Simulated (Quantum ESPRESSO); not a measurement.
**MnSe under changes of volume**

One of the cells (24.642 Å³/atom); the others are scaled copies at fixed shape and fractional positions:

```
CELL_PARAMETERS angstrom
0.00000 2.91000 2.91000
2.91000 0.00000 2.91000
2.91000 2.91000 0.00000
ATOMIC_POSITIONS crystal
Se 0.75000 0.75000 0.75000
Mn 0.00000 0.00000 0.00000
```

| Item | Value |
| --- | --- |
| Program | Quantum ESPRESSO 7.5 |
| Functional | LDA |
| Potentials or basis | GBRV 1.5 LDA |
| Cutoff | 612 eV |
| Density cutoff | 4898 eV |
| k mesh | 8 × 8 × 8 |
| Occupations | fermi-dirac, width 0.05 eV |
| Spin | collinear spin, ferromagnetic start |
| Starting moments | [0.0, 4.0] μB |

| volume (Å³/atom) | energy over the lowest point (meV/atom) | pressure (GPa) | moment (μB per cell) |
| --- | --- | --- | --- |
| 23.164 | 0.00 | -1.3 | 4.58 |
| 23.656 | 4.50 | -2.0 | 4.65 |
| 24.149 | 11.34 | -2.7 | 4.72 |
| 24.642 | 19.92 | -3.3 | 4.78 |
| 25.135 | 30.26 | -3.9 | 4.83 |
| 25.628 | 42.66 | -4.6 | 4.87 |
| 26.121 | ? | ? | ? |

**Question.** What does the run at 26.121 Å³/atom give?

**Answer.** Energy over the lowest point 57.25 meV/atom; pressure -5.2 GPa; moment 4.89 μB per cell.

Worked out: A Birch-Murnaghan fit of order 3 (a polynomial in V^(-2/3)) to the other rows has no minimum within the range. It gives 56.60 meV/atom at 26.121 Å³/atom, against the run's 57.25, and -dE/dV = -4.8 GPa, against -5.2. A parabola through the other rows of the moment, of slope 0.0603 μB per Å³/atom there, extrapolates to 4.90 μB, against the run's 4.89.

Energies are extrapolated to zero smearing.

Caveats: a cell with one magnetic atom can't hold antiferromagnetic order, which such compounds often take.

Run times: 7 timed runs behind this (LDA single point; inputs of 2 atoms) took 47 to 62 s of wall time each (median 60 s), on 2 MPI ranks of Intel Xeon at 2.5 GHz (Skylake/Cascade Lake). Launch command: `OMP_NUM_THREADS=1 mpirun -n 2 pw.x -nk 2 -in pw.in > pw.out`. The hosts were shared with other jobs, which can slow a run.
